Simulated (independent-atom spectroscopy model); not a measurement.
Simulated survey. Each area is atoms × Dirac-Hartree-Slater cross section × dipole angular factor (unpolarised light) × TPP-2M mean free path, with flat transmission and tabulated elemental binding energies, so there are no chemical shifts. The TPP-2M gap parameter is set to 0, which shortens the paths if the solid is an insulator. Listed are full shells bound by more than 14 eV, with kinetic energy above 150 eV and area above 1 % of the strongest (a doublet is listed only if both partners pass the cuts on binding and kinetic energy, and then whole if its stronger partner passes 1 %); Auger lines and the 2s levels of N, O and F are left out, and shallow levels are bands in real solids. Conditions: photon energy 1486.7 eV, 90° between source and analyser; density 5.72 g/cm³.

Problem. Every element of the compound shows at least one peak. Which elements are present, and in what ratio?

```
binding energy (eV)  relative intensity
               14.8                 3.1
               17.0                 1.6
               30.3                 1.7
               32.1                 6.5
               33.3                 4.6
               89.9                23.8
               92.6                16.6
               95.6                10.5
              153.2                 3.2
              178.6                19.1
              192.0                 9.2
              253.5                 7.9
              528.2                40.5
              532.0                 4.2
              537.5                27.8
              766.4                21.4
              780.5               100.0
              795.7                67.8
              812.7                 9.9
              940.0                 6.6
             1063.0                34.2
             1137.0                13.7
             1293.0                 7.6
```

In this model the signal per atom, relative to the largest, is 1.00 for the peak at 780.5, 0.810 for the peak at 528.2, 0.169 for the peak at 532.0.

Solution. Ba₄Sb₂O. Assignments: 14.8 Ba 5p3/2, 17.0 Ba 5p1/2, 30.3 Ba 5s, 32.1 Sb 4d5/2, 33.3 Sb 4d3/2, 89.9 Ba 4d5/2, 92.6 Ba 4d3/2, 95.6 Sb 4p, 153.2 Sb 4s, 178.6 Ba 4p3/2, 192.0 Ba 4p1/2, 253.5 Ba 4s, 528.2 Sb 3d5/2, 532.0 O 1s, 537.5 Sb 3d3/2, 766.4 Sb 3p3/2, 780.5 Ba 3d5/2, 795.7 Ba 3d3/2, 812.7 Sb 3p1/2, 940.0 Sb 3s, 1063.0 Ba 3p3/2, 1137.0 Ba 3p1/2, 1293.0 Ba 3s. Intensity over signal per atom gives Ba 100.0/1.00 ≈ 100, Sb 40.5/0.810 ≈ 50, O 4.2/0.169 ≈ 25, in the ratio 4 : 2 : 1.
